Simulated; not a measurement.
Runs of the program on BaO. Symmetry: Fm-3m, No. 225, cubic system. The conventional cell has a = 5.500 Å, b = 5.500 Å, c = 5.500 Å, α = 90.00°, β = 90.00°, γ = 90.00°. Ba (site symmetry m-3m) is surrounded by 6 O at 2.75 Å. O (site symmetry m-3m) is surrounded by 6 Ba at 2.75 Å.

```csv
task,level,spin,cell,cutoff (eV),points for each segment of the path,gap on the mesh (eV),pressure (GPa),relaxed volume (Å³/atom)
band structure,HSE06,off,as given,420,4,3.24,1.3,-
relaxation of cell and atoms,HSE06,off,relaxed,420,-,3.30,0.0,21.16
relaxation of cell and atoms,HF,off,relaxed,420,-,10.80,0.0,22.38
band structure,HF,off,as given,420,4,10.60,6.3,-
relaxation of cell and atoms,HSEsol,off,relaxed,420,-,3.08,0.0,20.52
band structure,HSEsol,off,as given,420,4,3.14,-1.1,-
band structure,r2SCAN0,off,as given,500,4,4.19,(b),-
relaxation of cell and atoms,B3LYP,off,relaxed,420,-,3.87,0.0,21.94
single point,HSE06,"SOC, no magnetisation",as given,420,-,3.20,1.3,-
band structure,B3LYP,off,as given,420,4,3.70,4.3,-
band structure,r2SCAN50,off,as given,500,4,(a),-0.1,-
relaxation of cell and atoms,HSE03,off,relaxed,420,-,3.06,0.0,21.18
```

Alike in all rows: potentials or basis built-in PAW; k mesh 4 × 4 × 4; smearing fermi-dirac 0.05 eV; the mesh is coarse, so values aren't converged.

Task: Estimate the missing entries.

Result: (a) 6.15; (b) 0.9.

Caveats: all runs use coarse meshes; the PAW data sets come from PBE, with cores solved anew for the run's functional, which leaves a small shift of forces and pressure; spin-orbit coupling is left out, which moves the levels of the heavy elements (some runs); the thresholds are loose for stress (some runs); the plane-wave basis is chosen anew once the cell has moved, so the energies of steps on either side of that aren't comparable (some runs).

A k mesh can miss the band edges, and rows without SOC leave out spin-orbit coupling on Ba.

Cost: 12 timed runs behind this (inputs of 2 atoms) took 30 to 90 s of wall time each (median 63 s), on 2 threads of Arm Neoverse V1 or Arm Neoverse V2. Among them: HSEsol cell relaxation, 30 s; HSE06 cell relaxation, 44 s; HSE06 single point with spin-orbit coupling, 47 s; r2SCAN0 band structure, 77 s; HF band structure, 81 s; r2SCAN50 band structure, 90 s. Launch command: `dft run input.yaml --threads 2 --pin off --max-ram 5632MiB --backend cpu --events-out ev --progress --plain --runs-dir out`. This isn't a like-for-like benchmark. The hosts were shared, and the program was a development build.
